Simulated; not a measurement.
Here is a calculation.

input.yaml

```yaml
crystal:
  lattice:
    - [4.5038315989, 0.0, 0.0]
    - [-2.2519157994, 3.900432579, 0.0]
    - [0.0, 0.0, 4.755142]
  atoms:
    - { symbol: Ni, position: [0.664124, 0.331697, 0.646633], spin: 1.0 }
    - { symbol: Ni, position: [0.334378, 0.67309, 0.656654], spin: 1.0 }
    - { symbol: Ni, position: [0.015935, 0.008886, 0.221621], spin: 1.0 }
    - { symbol: Ti, position: [0.326321, 0.660385, 0.154614], spin: 1.0 }
    - { symbol: Ti, position: [0.664206, 0.334807, 0.139272], spin: 1.0 }
    - { symbol: Ti, position: [0.00783, 0.010168, 0.734323], spin: 1.0 }
hamiltonian:
  xc: pbe
  pseudopotentials: { kind: paw }
magnetization:
  spin_polarized: true
kpoints:
  mp_grid: { grid: [7, 7, 6] }
scf:
  occupations: { method: fermi_dirac, width: 0.05 }
output:
  forces: true
  stress: true
  eigenvalues: true
```

Potentials or basis: built-in PAW.

Command:

```bash
$ dft run input.yaml --threads 2 --pin off --max-ram 5120MiB --backend cpu --events-out ev --progress --plain --runs-dir out
```

Q: Estimate the band gap on the k mesh.

A: None (metal or under the smearing width).

Q: What does it give for the net moment?

A: 0.00 μB per cell.

Stress tensor (GPa, compression positive):
```
 0.01 -0.03 -0.47
-0.03  0.04  0.04
-0.47  0.04  2.27
```

Caveat: the starting moments weren't kept.

The PBE single point behind this (6 atoms in its input) took 3.6 min (wall time) on 2 threads of Intel Xeon at 2.5 GHz (Skylake/Cascade Lake), with a peak memory of 1.2 GiB. The host was shared, so the time is rough. The program was a development build.
